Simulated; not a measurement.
Bulk crystal (HgPd) after relaxation:

```cif
data_structure
_symmetry_space_group_name_H-M 'P4/mmm'
_symmetry_Int_Tables_number 123
_cell_length_a 3.0704
_cell_length_b 3.0704
_cell_length_c 3.8169
_cell_angle_alpha 90.000
_cell_angle_beta 90.000
_cell_angle_gamma 90.000
_cell_volume 35.98
loop_
_atom_site_label
_atom_site_type_symbol
_atom_site_symmetry_multiplicity
_atom_site_Wyckoff_symbol
_atom_site_fract_x
_atom_site_fract_y
_atom_site_fract_z
_atom_site_occupancy
Hg1 Hg 1 a 0.00000 0.00000 0.00000 1
Pd1 Pd 1 d 0.50000 0.50000 0.50000 1
```

Miller indices refer to the conventional cell of P4/mmm (No. 123), a = 3.070 Å, b = 3.070 Å, c = 3.817 Å, α = 90.00°, β = 90.00°, γ = 90.00°.

The (001) slab of 6 planes, 9.5 Å thick with 15 Å of vacuum as cut; outer planes Hg (top) and Pd (bottom).

Method: DFT PBE, scalar-relativistic, plane waves, PAW. Settings: cutoff 420 eV, Γ-centred mesh 11×11×1 on the computed 6-atom cell, Gaussian smearing of 0.10 eV; no spin polarisation. A dipole correction removes the field between periodic images along c.

With the atoms at the bulk's places:

```
Surface energy (mean of both faces)   : 1.12 J/m²
Work function                         : 4.13 eV (top), 4.82 eV (bottom)
Dipole of the slab along +c, per cell : 0.0364 e·Å
```

Question: What changes when all atoms relax?

Answer: The energy falls by 0.037 J/m² a face, and the largest move is 0.11 Å.

```yaml
Surface_energy_mean_of_both_faces: 1.08 J/m²
Work_function: 4.15 eV (top), 4.80 eV (bottom)
Dipole_of_the_slab_along_+c_per_cell: 0.0341 e·Å
```

| plane (bottom to top) | atoms | spacing to next, bulk (Å) | relaxed (Å) | change (%) |
| --- | --- | --- | --- | --- |
| 1 | Pd | 1.908 | 1.766 | -7.4 |
| 2 | Hg | 1.908 | 1.915 | +0.3 |
| 3 | Pd | 1.908 | 1.891 | -0.9 |
| 4 | Hg | 1.908 | 1.922 | +0.7 |
| 5 | Pd | 1.908 | 1.937 | +1.5 |
| 6 | Hg |  |  |  |

Slabs this thin can still miss converged surface energies by a few hundredths of a J/m² and work functions by about a tenth of an eV.

Spin-orbit coupling is left out, which matters for the bands of heavy elements.

Worked out: the slab's 6 atoms lie 1.275 eV above the same atoms in the bulk. Shared over two faces of 9.43 Å² this is 67.6 meV/Å², and 1 eV/Å² is 16.02 J/m², which gives 1.08 J/m². The faces differ by 0.65 eV because the slab carries a dipole: a dipole layer of p per area A shifts the vacuum level by e·p/(ε0·A) = 180.95 V·Å × 0.0341 e·Å / 9.43 Å² = 0.65 eV.

The two terminations differ clearly: the outer Pd plane moves inward, shortening its first spacing by 7.4 %, whereas the spacing beneath the Hg face grows by 1.5 %. A likely reason is that Pd, having lost neighbours, strengthens its remaining bonds to the plane below through its d and s electrons, while Hg, with a filled 5d shell and a tightly held 6s pair, gains little from moving closer.

The work function is lower on the Hg side, in line with the order of the elemental metals. Because the slab is metallic, its interior screens any lasting field, and the 0.65 eV difference reflects unequal surface dipoles under a common Fermi level. It is already present before the atoms relax, so it stems mainly from the termination and its electron distribution, not from the displacements. The mean surface energy describes the cost of cleaving the crystal into this pair of faces, but can't tell which termination is the more stable.

Wall times, where recorded: PBE single point (2 runs, 2 to 6 atoms), 2.1 to 23 s each; PBE cell relaxation (2 atoms), 27 s; PBE relaxation (6 atoms), 97 s. They ran on 2 threads of Arm Neoverse V1. Launch command: `dft run input.yaml --threads 2 --pin off --max-ram 5632MiB --backend cpu --events-out ev --progress --plain --runs-dir out`. The times give a sense of scale, and aren't a controlled comparison. The hosts were shared, and the program was a development build.
